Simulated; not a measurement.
**LaCoAsO (P4/nmm): equation of state**

An exercise on one series of results from a longer session: the logs are not shown, and one member is left open.

Method: DFT PBE, scalar-relativistic, plane waves, PAW.

## The structure to begin with

It takes space group P4/nmm (No. 129, tetragonal). Conventional cell: a = 4.055 Å, b = 4.055 Å, c = 8.492 Å, α = 90.00°, β = 90.00°, γ = 90.00°. La (site symmetry 4mm) has 4 O at 2.38 Å as nearest neighbours. Around Co (site symmetry -4m2) lie 4 As at 2.34 Å. Around As (site symmetry 4mm) lie 4 Co at 2.34 Å. Around O (site symmetry -4m2) lie 4 La at 2.38 Å.

As a file:

```cif
data_structure
_symmetry_space_group_name_H-M 'P 1'
_symmetry_Int_Tables_number 1
_cell_length_a 4.0547
_cell_length_b 4.0547
_cell_length_c 8.4924
_cell_angle_alpha 90.000
_cell_angle_beta 90.000
_cell_angle_gamma 90.000
_cell_volume 139.62
loop_
_atom_site_label
_atom_site_type_symbol
_atom_site_fract_x
_atom_site_fract_y
_atom_site_fract_z
_atom_site_occupancy
La1 La 0.00000 0.50000 0.85428 1
La2 La 0.50000 0.00000 0.14572 1
Co1 Co 0.00000 0.00000 0.50000 1
Co2 Co 0.50000 0.50000 0.50000 1
As1 As 0.00000 0.50000 0.36243 1
As2 As 0.50000 0.00000 0.63757 1
O1 O 0.00000 0.00000 0.00000 1
O2 O 0.50000 0.50000 0.00000 1
```

This cell comes from an earlier session at PBE: 17.453 Å³/atom at 0.00 GPa, on a 8×8×4 mesh.

Volume factors to run: 0.980, 1.020, 0.960, 1.040.

Set-up of the first run:

The input, input.yaml:

```yaml
crystal:
  lattice:
    - [4.0275003286, 0.0, 0.0]
    - [0.0, 4.0275003286, 0.0]
    - [0.0, 0.0, 8.4353694413]
  atoms:
    - { symbol: La, position: [0.0, 0.5, 0.8542812721] }
    - { symbol: La, position: [0.5, 0.0, 0.1457187279] }
    - { symbol: Co, position: [0.0, 0.0, 0.5], spin: 0.58 }
    - { symbol: Co, position: [0.5, 0.5, 0.5], spin: 0.58 }
    - { symbol: As, position: [0.0, 0.5, 0.3624340948] }
    - { symbol: As, position: [0.5, 0.0, 0.6375659052] }
    - { symbol: O, position: [0.0, 0.0, 0.0] }
    - { symbol: O, position: [0.5, 0.5, 0.0] }
basis:
  ecutwfc: 420
  ecutrho_ratio: 4
kpoints:
  mp_grid: { grid: [8, 8, 4] }
hamiltonian:
  xc: pbe
scf:
  occupations: { method: gaussian, width: 0.05 }
output:
  forces: true
  stress: true
  eigenvalues: true
  populations: true
magnetization:
  spin_polarized: true
relax:
  f_tol: 0.01
  max_steps: 40
  cell: { stress_tol: 0.1, fix: [volume] }
```

Run with:

```
dft run input.yaml --threads 4 --pin off --max-ram 10240MiB --backend cpu --events-out ev --progress --plain --runs-dir out
```

Among the steps run: Scaling the volume by 0.980; At 1.020 of the relaxed volume; Volume × 0.960; Scaling the volume by 1.040.

One of the session's tables, all rows but one given; the rest of the session is left out.

It belongs to the step «The fit». 

| volume (Å³/atom) | energy (meV/atom) | pressure (GPa) | moment of atom 3 (μB) |
| --- | --- | --- | --- |
| 16.754 | 8.23 | 3.95 | 0.49 |
| 17.104 | 1.98 | 1.86 | 0.51 |
| 17.453 | 0.00 | 0.00 | 0.53 |
| 17.802 | ? | ? | ? |
| 18.151 | 7.04 | -3.14 | 0.57 |

Q: Estimate the row for volume (Å³/atom) = 17.802 from the others.

Worked estimate for «energy (meV/atom)». A straight line through the neighbours (17.453, 0.00) and (18.151, 7.04) gives 0.00 + (7.04 − 0.00) × (17.802 − 17.453) / (18.151 − 17.453) = 3.52; a parabola fitted to 3 rows on both sides gives 1.69.

The run gave: energy (meV/atom): 1.83; pressure (GPa): -1.66; moment of atom 3 (μB): 0.55. In «energy (meV/atom)» the line misses by +1.69 and the parabola by -0.14.

Limits of these values: Warnings in the runs' records: stability check not made.

Time and hardware: 5 of the runs behind this (inputs of 8 atoms) needed 87 s to 2.7 min of wall time each (median 2.4 min), on 4 threads of Intel Xeon at 2.7 GHz. The hosts were shared with other jobs. The program was a development build.
